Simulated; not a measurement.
A series in volume per atom on ZrPt

All results are calculated. Periodic Kohn-Sham DFT of a crystal at fixed atoms; pressure and stress are positive in compression; the energy is the free energy less that of spherical unpolarised free atoms; site moments are those in the method's own spheres, positive along +z.

Cell of the first row (space group Pm-3m, No. 221):
```
cell vectors (Å)
   3.3147     0.0000     0.0000
   0.0000     3.3147     0.0000
   0.0000     0.0000     3.3147
atoms (fractions of the cell vectors)
Zr  0.50000  0.50000  0.50000
Pt  0.00000  0.00000  0.00000
```

Settings of every row: method frozen-core PAW; functional PBE; relativity scalar; k mesh 10x10x10; filling fermi-dirac; smearing width 0.05 eV; wave cutoff 420 eV; paw set soft_2.

Atom start moment: 0 on all atoms.

Limits: no spin-orbit coupling on heavy atoms; the cell comes from a prototype or a list of computed structures and needn't be the stable phase.

```csv
row,volume per atom (Å³),pressure (GPa)
1,18.21,6.504
2,18.589,2.65
3,18.968,?
4,19.348,-3.913
5,19.727,-6.696
```

Question: what pressure should row 3 give?

Worked fit of pressure. Take u = (V_r/V)^(2/3) − 1 with V_r = 18.968 Å³ an atom, which is twice the finite (Eulerian) strain; such expansions in the strain, on which the Birch-Murnaghan equation of state is built, carry the rest volume and the bulk modulus. The shown rows have u = 0.02756, 0.01355, -0.01314, -0.02582. Least squares give pressure = −0.806 + 245.981 × u + 695.8 × u² GPa; a straight line predicts inner rows, each left out in turn, worse (root mean square 0.29 against 0.012 GPa). The rows lie off it by 0.002, -0.005, 0.005, -0.003 (root mean square 0.004 GPa). The pressure vanishes at u = 0.0032, or V = 18.88 Å³ an atom, and there the bulk modulus at fixed shape and fractions is B = −V dP/dV = (2/3)(1 + u) dP/du = 168 GPa. The withheld row has u = 0, so the fit gives −0.806 + 245.981 × (0) + 695.8 × (0)² = -0.806 GPa.

The calculation gave -0.809 GPa. The fit lies 0.003 GPa (0.023 % of the column's range) above it; its largest miss of a shown row is 0.005 GPa.

Cost: 5 timed runs behind this (inputs of 2 atoms) took 4 to 13 s of wall time each (median 4.1 s), on one thread of Arm Neoverse V2. Launch command: `dft run input.yaml --threads 1 --pin off --max-ram 2048MiB --backend cpu --events-out ev --progress --plain --runs-dir out`. The hosts were shared, so the times are rough. The program was a development build.
